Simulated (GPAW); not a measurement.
Ge:

```
Ge
1.0
     3.89984    0.00000    0.00000
    -2.89838    2.60924    0.00000
    -0.50073   -1.30462    3.64088
Ge
2
Direct
  0.50000 0.50000 0.00000
  0.25000 0.75000 0.50000
```

This isn't the form of Ge at room conditions, which is diamond.

- Program: GPAW 26.7.0
- Task: relaxation of cell and atoms
- Functional: WC
- Potentials or basis: PAW data sets generated in the run's folder for this functional
- Cutoff: 600 eV
- Basis: pw
- k mesh: 8 × 8 × 8
- Occupations: fermi-dirac, width 0.05 eV
- Spin: no spin polarisation

At the start: pressure -0.3 GPa; volume 18.52 Å³/atom.

Where does the relaxation end?

Over 24 steps the energy falls by 7.9 meV/atom; space group I4_1/amd (No. 141, to 0.05 Å).

Step by step:
```tsv
step	energy change (eV)	largest force (eV/Å)	pressure (GPa)	volume (Å³)
1	0.0000	0.0000	-0.30	37.05
2	-0.0019	0.0000	-0.26	37.03
3	-0.0050	0.0000	-0.17	36.99
4	-0.0082	0.0000	-0.04	36.95
5	-0.0108	0.0000	0.10	36.90
6	-0.0128	0.0000	0.20	36.87
7	-0.0148	0.0000	0.25	36.87
8	-0.0155	0.0000	0.25	36.93
9	-0.0155	0.0000	0.24	36.93
10	-0.0156	0.0000	0.22	36.94
11	-0.0156	0.0000	0.20	36.95
12	-0.0156	0.0000	0.16	36.96
13	-0.0157	0.0000	0.13	36.98
14	-0.0157	0.0000	0.08	37.00
15	-0.0157	0.0000	0.04	37.02
16	-0.0157	0.0000	-0.01	37.04
17	-0.0157	0.0000	-0.06	37.06
18	-0.0157	0.0000	-0.06	37.06
19	-0.0157	0.0000	-0.06	37.06
20	-0.0157	0.0000	-0.05	37.06
21	-0.0157	0.0000	-0.05	37.06
22	-0.0157	0.0000	-0.05	37.05
23	-0.0157	0.0000	-0.05	37.05
24	-0.0157	0.0000	-0.04	37.05
```

Final structure:
```
CELL_PARAMETERS angstrom
3.85909 0.06861 0.00000
-2.82219 2.63296 0.00000
-0.51845 -1.35079 3.57824
ATOMIC_POSITIONS crystal
Ge 0.50000 0.50000 0.00000
Ge 0.25000 0.75000 0.50000
```

Caveat: the real-space grid changes only in steps as the cell moves.

A run of the WC cell relaxation behind this (2 atoms in its input) took 5.5 min of wall time on one thread of Intel Xeon Platinum 8259CL (Skylake/Cascade Lake). The host was shared with other jobs.
